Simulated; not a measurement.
InAs:

```
In As
1.0
     4.31140    0.00000    0.00000
    -2.15570    3.73378    0.00000
     0.00000    0.00000    7.08879
In As
2 2
Direct
  0.33333 0.66667 0.00059
  0.66667 0.33333 0.50059
  0.33333 0.66667 0.37491
  0.66667 0.33333 0.87491
```

Measurements of this composition are mostly on another form, of space group No. 216.

| Item | Value |
| --- | --- |
| Program | unnamed code |
| Task | relaxation of cell and atoms |
| Functional | PBE |
| Potentials or basis | built-in PAW |
| Cutoff | 420 eV (not typed: the program's choice for these potentials) |
| k mesh | 7 × 7 × 4 |
| Occupations | fermi-dirac, width 0.05 eV |
| Spin | no spin polarisation |

At the start: volume 28.53 Å³/atom.

Question: Where does the relaxation end?

Answer: It ends after 5 steps and the volume is 29.61 Å³/atom (+3.8 %); space group P6_3mc (No. 186, to 0.05 Å).

Step by step:
```tsv
step	energy change (eV)	largest force (eV/Å)	volume (Å³)
1	0.0000	0.0086	114.11
2	-0.0196	0.0034	120.38
3	-0.0246	0.0016	118.57
4	-0.0246	0.0029	118.43
5	-0.0255	0.0029	118.43
```

Final structure:
```
In As
1.0
     4.36633    0.00000    0.00000
    -2.18317    3.78135    0.00000
     0.00000    0.00000    7.17323
In As
2 2
Direct
  0.33333 0.66667 0.00055
  0.66667 0.33333 0.50055
  0.33333 0.66667 0.37495
  0.66667 0.33333 0.87495
```

Caveat: the plane-wave basis is chosen anew once the cell has moved, so the energies of steps on either side of that aren't comparable.

Time and hardware: the PBE cell relaxation behind this (4 atoms in its input) took 22 s on 2 threads of Arm Neoverse V1, with a peak memory of 0.41 GiB. Command: `dft run input.yaml --threads 2 --pin off --max-ram 5120MiB --backend cpu --events-out ev --progress --plain --runs-dir out`. The host was shared, so the time is rough. The program was a development build.
